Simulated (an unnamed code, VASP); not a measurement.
## NaCl3: VASP beside the unnamed code

File INCAR:

```
  ALGO = Normal
  EDIFF = 1E-7
  ENCUT = 520
  GGA = PE
  ISIF = 2
  ISMEAR = -1
  LASPH = True
  LCHARG = False
  LREAL = False
  LWAVE = False
  NBANDS = 38
  NELM = 100
  PREC = Accurate
  SIGMA = 0.05
```

The input KPOINTS:

```
k-points
0
Gamma
  5 5 5
```

File POSCAR:

```
NaCl3
1.0
    5.5270050000      0.0000000000      0.0000000000
    0.0000000000      5.5270050000      0.0000000000
    0.0000000000      0.0000000000      5.5270050000
Cl Na
6 2
Direct
    0.2428930000      0.5066900000      0.0009210000
   -0.0087770000      0.7459970000      0.4991730000
    0.5022710000      0.0037980000      0.2499250000
    0.7544760000      0.5029550000      0.0063950000
   -0.0027370000      0.2469560000      0.4986740000
    0.5012580000      0.0001260000      0.7520760000
    0.0004610000      0.0006860000     -0.0044690000
    0.4966550000      0.4958790000      0.5017440000
```

File input.yaml:

```yaml
crystal:
  lattice:
    - [5.527005, 0.0, 0.0]
    - [0.0, 5.527005, 0.0]
    - [0.0, 0.0, 5.527005]
  atoms:
    - { symbol: Cl, position: [0.242893, 0.50669, 0.000921] }
    - { symbol: Cl, position: [-0.008777, 0.745997, 0.499173] }
    - { symbol: Cl, position: [0.502271, 0.003798, 0.249925] }
    - { symbol: Cl, position: [0.754476, 0.502955, 0.006395] }
    - { symbol: Cl, position: [-0.002737, 0.246956, 0.498674] }
    - { symbol: Cl, position: [0.501258, 0.000126, 0.752076] }
    - { symbol: Na, position: [0.000461, 0.000686, -0.004469] }
    - { symbol: Na, position: [0.496655, 0.495879, 0.501744] }
hamiltonian:
  xc: pbe
  pseudopotentials: { kind: paw }
kpoints:
  mp_grid: { grid: [5, 5, 5] }
scf:
  occupations: { method: fermi_dirac, width: 0.05 }
output:
  forces: true
  stress: true
  eigenvalues: true
  write_density: true
  write_potential: true
  elf: true
  volumetric_format: npy
```

Change from the starting cell: atoms moved at random, drawn with an rms of 0.05 Å.

Alike in both runs: task single point; functional PBE; k mesh 5 × 5 × 5; occupations fermi-dirac, width 0.05 eV; no spin polarisation.

|  | VASP | unnamed code |
| --- | --- | --- |
| version | VASP 6.6.1 | unnamed code |
| potentials or method | VASP PAW PBE potentials, release 64 (Cl, Na_pv) | unnamed-code PAW |
| plane-wave cutoff (eV) | 520 | 420 |
| valence electrons in the cell | 56 | 60 |

|  | VASP | unnamed code | unnamed code less VASP |
| --- | --- | --- | --- |
| gap on the k mesh at the Fermi level (eV) | none | none | - |
| pressure (GPa) | 0.0 | 0.1 | +0.08 |
| largest component of the traceless stress (GPa) | 0.09 | 0.09 | 0.000 |
| rms of the force components (eV/Å) | 0.044 | 0.045 | 0.0000 |

Atom by atom the forces differ by 0.001 eV/Å (rms over components). A gap of «none» marks a metal or a gap that the smearing closes. The two sets of potentials don't hold the same shells in valence.

Cost of the runs:

|  | VASP | unnamed code |
| --- | --- | --- |
| wall time | not given | 7.2 s |
| run on | 1 core | 4 threads |
| processor | Intel Xeon 6975P-C (Granite Rapids) | Intel Xeon 6975P-C (Granite Rapids) |
| launch command | `mpirun -np 1 vasp_std > vasp.out` | `dft run input.yaml --threads 4 --pin off --max-ram 10240MiB --backend cpu --events-out ev --progress --plain --runs-dir out` |

Each time is that of a single run on a host shared with other jobs, which can slow it. A time includes anything else that the run computed. The unnamed code was a development build.
